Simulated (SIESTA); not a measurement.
MnSe:

```
Se Mn
1.0
     0.00000    2.73429    2.73429
     2.73429    0.00000    2.73429
     2.73429    2.73429    0.00000
Se Mn
1 1
Direct
  0.50000 0.50000 0.50000
  0.00000 0.00000 0.00000
```

The cell is a database's computed one.

```yaml
Program: SIESTA 5.4.2
Task: single point
Functional: PBEsol
Potentials_or_basis: PseudoDojo 0.4 standard (PBEsol files)
Basis: DZP (energy shift 0.003 Ry; two zetas on semicore shells)
Grid_cutoff: 800 Ry
Energy_shift: 0.003 Ry
k_mesh: 8 × 8 × 8
Occupations: fermi-dirac, width 0.05 eV
Spin: collinear spin, ferromagnetic start
Starting_moments: "[0.0, 4.0] μB"
```

On this cell: pressure -5.3 GPa; largest force zero by symmetry; net moment 4.74 μB per cell; site moments Se +0.08; Mn +4.66 μB; band gap on the k mesh none (metal or under the smearing width).

The same run follows on a disturbed copy (atoms moved at random, drawn with an rms of 0.05 Å):

```xyz
2
Lattice="0.0000 2.7343 2.7343 2.7343 0.0000 2.7343 2.7343 2.7343 0.0000" Properties=species:S:1:pos:R:3 pbc="T T T"
Se    2.7714    2.7681    2.6930
Mn   -0.0101   -0.0433    0.0388
```

What does the disturbed cell give?

The energy (extrapolated to zero smearing) moves by +8.2 meV/atom; pressure -4.8 GPa; largest force 0.269 eV/Å; net moment 4.75 μB per cell; site moments Se +0.09; Mn +4.66 μB; band gap on the k mesh none (metal or under the smearing width).

Forces in eV/Å, atoms in the order of the input:
```
Se  -0.105 -0.170  0.180
Mn   0.105  0.171 -0.179
```

Stress tensor (GPa, compression positive):
```
-5.00 -0.01  0.03
-0.01 -4.69  0.04
 0.03  0.04 -4.64
```

Caveats: short orbitals over semicore shells can move pressures by several GPa; the basis of atomic orbitals isn't converged, which shifts pressures, moduli and gaps; a cell with one magnetic atom can't hold antiferromagnetic order, which such compounds often take; semilocal functionals often make such compounds metallic where correlation or magnetic order opens a gap, which also shifts bond lengths.

Cost: of two timed runs behind this (PBEsol single point; inputs of 2 atoms), the shorter needed 45 s of wall time and the longer 49 s, on one thread of Intel Xeon 6975P-C (Granite Rapids). Launch command of the longer: `siesta MnSe.fdf > MnSe.out 2>&1`. The hosts were shared with other jobs, which can slow a run.
